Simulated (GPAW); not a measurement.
Runs of GPAW 26.7.0 on TaS2. The structure is trigonal, space group P-3m1 (No. 164). The conventional cell has a = 3.350 Å, b = 3.350 Å, c = 5.860 Å, α = 90.00°, β = 90.00°, γ = 120.00°. Ta (site symmetry -3m) has 6 S at 2.43 Å as nearest neighbours. S (site symmetry 3m) has 3 Ta at 2.43 Å as nearest neighbours. 

```tsv
task	level	potentials or basis	spin	cell	k mesh	smearing	eigensolver	optimizer	fmax	max steps	convergence	gap on the mesh (eV)	pressure (GPa)	relaxed volume (Å³/atom)	largest force (eV/Å)
relaxation of cell and atoms	BLYP+D3(BJ)	PAW data sets generated in the run's folder for this functional, pw	off	relaxed	9 × 9 × 5	fermi-dirac 0.05 eV	davidson	FIRE	0.01 eV/Å	60	density=1e-05 forces=0.0001	none	0.0	18.35	-
single point	PBE	GPAW PAW data sets (gpaw-data 1.2.1), pw	off	as given	9 × 9 × 5	gaussian 0.023 eV	-	-	-	-	-	none	9.5	-	1.30
single point	PBE	GPAW PAW data sets (gpaw-data 1.2.1), pw	off	as given	9 × 9 × 5	gaussian 0.016 eV	-	-	-	-	-	none	9.5	-	1.30
relaxation of cell and atoms	revPBE+D4	the program's PAW data sets (release 1.2.1) made for this functional, pw	off	relaxed	9 × 9 × 5	fermi-dirac 0.05 eV	-	LBFGS	0.05 eV/Å	100	density=1e-05 forces=0.0001	none	0.2	(a)	0.03
single point	PBE	GPAW PAW data sets (gpaw-data 1.2.1), pw	off	as given	9 × 9 × 5	gaussian 0.02 eV	-	-	-	-	-	none	9.5	-	1.30
band structure	r2SCAN	GPAW PAW data sets (gpaw-data 1.2.1), pw	SOC, no magnetisation	as given	7 × 7 × 4	fermi-dirac 0.05 eV	-	-	-	-	-	-	8.0	-	0.98
single point	PBE	GPAW PAW data sets (gpaw-data 1.2.1), pw	off	as given	9 × 9 × 5	gaussian 0.022 eV	-	-	-	-	-	none	9.5	-	1.30
single point	PBE	GPAW PAW data sets (gpaw-data 1.2.1), pw	off	as given	9 × 9 × 5	gaussian 0.015 eV	-	-	-	-	-	none	9.5	-	1.30
```

Alike in all rows: cutoff (eV) 600.

Q: Fill in the values left out.

A: (a) 18.47.

Caveats: this functional lacks dispersion, which binds the layers, so the pressure and a relaxed spacing across them are unreliable (some runs); forces of over 1 eV/Å show positions far from the minimum, so gaps and moduli don't describe the material at rest (some runs); the real-space grid changes only in steps as the cell moves (some runs); spin-orbit coupling was added after a scalar SCF, so levels and gaps hold it while energy, forces, pressure and moments don't (some runs); this program's spin-orbit splittings come out too wide for heavy elements (some runs); the PAW data sets were made with another functional, which shifts forces and pressure a little (some runs).

A k mesh can miss the band edges, and rows without SOC leave out spin-orbit coupling on Ta.

A gap of «none» marks a metal or a gap under the smearing width.

Wall-clock times with 3 atoms in the input: PBE single point (5 runs), 40 to 41 s each; r2SCAN band structure, 3.2 min; revPBE+D4 cell relaxation, 13 min; BLYP+D3(BJ) cell relaxation, 14 min. They ran on one thread of Arm Neoverse V1 or Arm Neoverse V2. Each time covers all that its run computed. The hosts were shared with other jobs.
